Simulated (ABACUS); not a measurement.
ScAl:

```
CELL_PARAMETERS angstrom
3.37035 0.00000 0.00000
0.00000 3.37035 0.00000
0.00000 0.00000 3.37035
ATOMIC_POSITIONS crystal
Sc 0.50000 0.50000 0.50000
Al 0.00000 0.00000 0.00000
```

The cell comes from a database or a generator and needn't be the stable form of this composition.

```yaml
Program: ABACUS 3.10.1
Task: single point
Functional: PBE
Potentials_or_basis: PseudoDojo NC SR 0.4.1 PBE standard
Cutoff: 1361 eV
Density_cutoff: 5442 eV
Basis: DZP LCAO (the cutoffs set its grid)
k_mesh: 8 × 8 × 8
Occupations: fermi-dirac, width 0.05 eV
Spin: no spin polarisation
```

On this cell: pressure 1.2 GPa; largest force zero by symmetry; band gap on the k mesh none (metal or under the smearing width).

The same run follows on a disturbed copy (atoms moved at random, drawn with an rms of 0.05 Å):

```xyz
2
Lattice="3.3703 0.0000 0.0000 0.0000 3.3703 0.0000 0.0000 0.0000 3.3703" Properties=species:S:1:pos:R:3 pbc="T T T"
Sc    1.7209    1.7063    1.6769
Al    0.0852   -0.0014   -0.0350
```

Q: What does the disturbed cell give?

A: The energy (extrapolated to zero smearing) moves by +4.6 meV/atom; pressure 1.3 GPa; largest force 0.309 eV/Å; band gap on the k mesh none (metal or under the smearing width).

Forces in eV/Å, atoms in the order of the input:
```
Sc   0.252 -0.115 -0.136
Al  -0.252  0.115  0.136
```

Stress tensor (GPa, compression positive):
```
 1.27 -0.06 -0.08
-0.06  1.30  0.03
-0.08  0.03  1.30
```

Caveats: the atomic orbitals were generated for these runs and aren't a published set; the basis of atomic orbitals isn't converged, which shifts pressures, moduli and gaps.

Cost: of two timed runs behind this (PBE single point; inputs of 2 atoms), the shorter took 6.6 s of wall time and the longer 10 s, on 4 MPI ranks of Intel Xeon at 2.8 GHz (Skylake/Cascade Lake). Launch command: `OMP_NUM_THREADS=1 mpirun -np 4 abacus > log`. The hosts were shared with other jobs.
